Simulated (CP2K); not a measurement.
Runs of CP2K 2026.2 on Si2W. Symmetry: I4/mmm, No. 139, tetragonal system. Conventional cell: a = 3.214 Å, b = 3.214 Å, c = 7.830 Å, α = 90.00°, β = 90.00°, γ = 90.00°. Around W (site symmetry 4/mmm) lie 10 Si at 2.62 Å. Si (site symmetry 4mm) is surrounded by 5 Si at 2.59 to 2.63 Å and 5 W at 2.62 Å. 

| level | potentials or basis | smearing | NGRIDS | points a segment of the path (NPOINTS) | bands added on the path | CUTOFF of the grids | gap on the mesh (eV) | pressure (GPa) | largest force (eV/Å) |
| --- | --- | --- | --- | --- | --- | --- | --- | --- | --- |
| r2SCAN | POTENTIAL_UZH W GTH-SCAN-q14, Si GTH-SCAN-q4; TZVP-MOLOPT-SCAN-GTH basis | fermi-dirac 0.0259 eV | 4 | 10 | 4 | 675 Ry | none | -2.9 | 0.08 |
| LDA | GTH_POTENTIALS W GTH-PADE-q14, Si GTH-PADE-q4; TZVP-MOLOPT-PBE-GTH basis | fermi-dirac 0.0259 eV | 4 | 6 | 2 | 450 Ry | none | -33.7 | 0.06 |
| PBE | POTENTIAL_UZH W GTH-PBE-q14, Si GTH-PBE-q4; TZVP-MOLOPT-PBE-GTH basis | fermi-dirac 0.0259 eV | 4 | 6 | 2 | 450 Ry | none | 2.5 | 0.07 |
| PBEsol | POTENTIAL_UZH W GTH-PBE-q14, Si GTH-PBE-q4; TZVP-MOLOPT-PBE-GTH basis | fermi-dirac 0.1 eV | 4 | 8 | 2 | 450 Ry | none | (a) | (b) |
| TB-mBJ | POTENTIAL_UZH W GTH-PBE-q14, Si GTH-PBE-q4; TZVP-MOLOPT-PBE-GTH basis | fermi-dirac 0.0259 eV | 5 | 6 | 6 | 675 Ry | none | - | - |

Alike in all rows: task band structure; no spin polarisation; cell as given; k mesh 12 × 12 × 12.

Q: Fill in the values left out.

A: (a) -0.3; (b) 0.03.

Caveats: spin-orbit coupling is left out, which moves the levels of the heavy elements; the basis of atomic orbitals isn't converged, which shifts pressures, moduli and gaps; the potentials were made for another functional, which shifts forces and pressure (some runs); the pressure on the cell as given is tens of GPa (some runs); this is a model potential without an energy functional, so only levels have meaning (some runs).

A k mesh can miss the band edges, and the runs leave out spin-orbit coupling on W.

A gap of «none» marks a metal or a gap under the smearing width.

Wall time of the runs with 3 atoms in the input: PBE band structure, 2.6 min; PBEsol band structure, 2.7 min; LDA band structure, 3 min; r2SCAN band structure, 6.2 min; TB-mBJ band structure, 9.5 min. They ran on one thread of Arm Neoverse V2. Launch command: `OMP_NUM_THREADS=1 cp2k.psmp -i si2w_bands.inp -o si2w_bands.out`. This isn't a like-for-like benchmark. The hosts were shared, so the times are rough.
